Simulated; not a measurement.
# AgI — XPS core lines

Cell: a computed structure from the Materials Project (it need not be an observed phase), taken as it stands, repeated to a supercell; a hole's nearest image is 6.6 Å away.

Space group P4/nmm:1 (No. 129); a = 4.4714, c = 6.6454 Å.

```csv
site,Wyckoff,site symmetry,x,y,z
Ag1,2a,-4m2,0.0000,0.0000,0.0000
I9,2c,4mm,0.0000,0.5000,0.7208
```

One atom of each set is listed; the run and its k-mesh use a cell of 16 atoms with edges of 8.94, 8.94, 6.65 Å.

The numbers come from a DFT calculation (PBE, plane waves and PAW, scalar-relativistic, 420 eV cutoff, Γ-centred 2×2×3 k-points, fixed occupations).

Each value is a total-energy difference between the cell with one core hole and the ground state (ΔSCF), counted from the top of the valence band. The cell with the hole is spin-polarised, as the shell with the hole is left with one unpaired spin. The periodic images are corrected with the calculated ε∞ = 5.28, 5.28, 4.76.

(1) What binding energies does the calculation give for Ag 3d, I 3d?

The program doubts some values: the cell is too small to check the potential alignment. Absolute PBE values can be off by an eV or more, and the 3d and 4f lines of heavy atoms by several eV. Multiplets, satellites and widths aren't calculated.

The run took 5.7 min of wall time (5.7 min of CPU time) and 1.5 GiB at its peak, on 1 thread of Arm Neoverse V1 (aarch64; 8 cores open to the job, memory cap 3.0 GiB, no GPU), a shared host with a load of 0.6 a core.

Results:

(1) 

```tsv
line	atom	first shell	E_B (eV)	j = l + ½ / j = l − ½ (eV)
Ag 3d	1	4 I at 2.91 Å; also 4 Ag at 3.16 Å	367.5	365.1 / 371.1
I 3d	9	4 Ag at 2.91 Å	618.9	614.3 / 625.8
```

For p, d and f shells E_B is the weighted mean of the two lines, whose splitting comes from the free atom's Dirac orbitals.
